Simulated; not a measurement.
# Field gradients against strain in SrGaSiH

```xyz
4
Lattice="4.1881 0.0000 0.0000 -2.0940 3.6270 0.0000 0.0000 0.0000 5.0025" Properties=species:S:1:pos:R:3 pbc="T T T"
Sr    0.0000    0.0000    0.0000
Ga    2.0940    1.2090    2.7484
Si    0.0000    2.4180    2.2231
H     2.0940    1.2090    4.5178
```

Atom numbers follow the list: Sr1, Ga2, Si3, H4.

The cell is COD entry 4124020, as deposited and not checked against the literature; nothing was relaxed.

All numbers below come from DFT, PBEsol, all-electron PAW with datasets made for the crystal, scalar-relativistic.

Sampling and basis: a Γ-centred 7×7×5 k mesh, Fermi–Dirac smearing of 0.02 eV, cutoff 340 eV (chosen by the program for this cell), no spin polarisation.

The cell is scaled evenly. Fractional coordinates are held (clamped ions).

The columns are Cartesian components of the electric field gradient at the nuclei, in 10²¹ V/m².

No spin–orbit coupling: at heavy atoms the gradients can be off by tens of per cent for that reason.

Only quantities that a quadratic follows smoothly over the whole series are listed; rougher ones are left out.

```csv
ln(V/Vcell),Vzz at Sr1,Vzz at Ga2,Vzz at Si3
-0.0202,3.50,5.90,-2.61
0.0000,3.41,5.81,-2.68
0.0100,3.37,5.76,-2.71
0.0198,3.34,5.71,-2.74
0.0392,3.26,5.62,-2.80
```

(1) Fit the series and give the gradient–strain slopes.

(2) One run, at ln(V/Vcell) = -0.0101, is withheld. Predict its row.

## Answers

(1) Least-squares fits y = p0 + p1 x + p2 x² to the rows give Vzz at Sr1: p1 = -4.11, p2 = 6.5; Vzz at Ga2: p1 = -4.7, p2 = -2.6; Vzz at Si3: p1 = -3.27, p2 = 4.4. The slopes p1 are in 10²¹ V/m² per unit strain, for clamped ions.

(2) The fits give 3.46, 5.85, -2.64; the run gave 3.46, 5.85, -2.65.

Time and hardware: 6 timed runs behind this (inputs of 4 atoms) took 9.3 to 51 s of wall time each (median 21 s), on one thread of AMD EPYC 7R43 (Zen 3) or Intel Xeon 6975P-C (Granite Rapids). Launch command: `dft run input.yaml --threads 1 --pin off --max-ram 4096MiB --backend cpu --events-out ev --progress --plain --runs-dir out`. The hosts were shared with other jobs. The program was a development build.
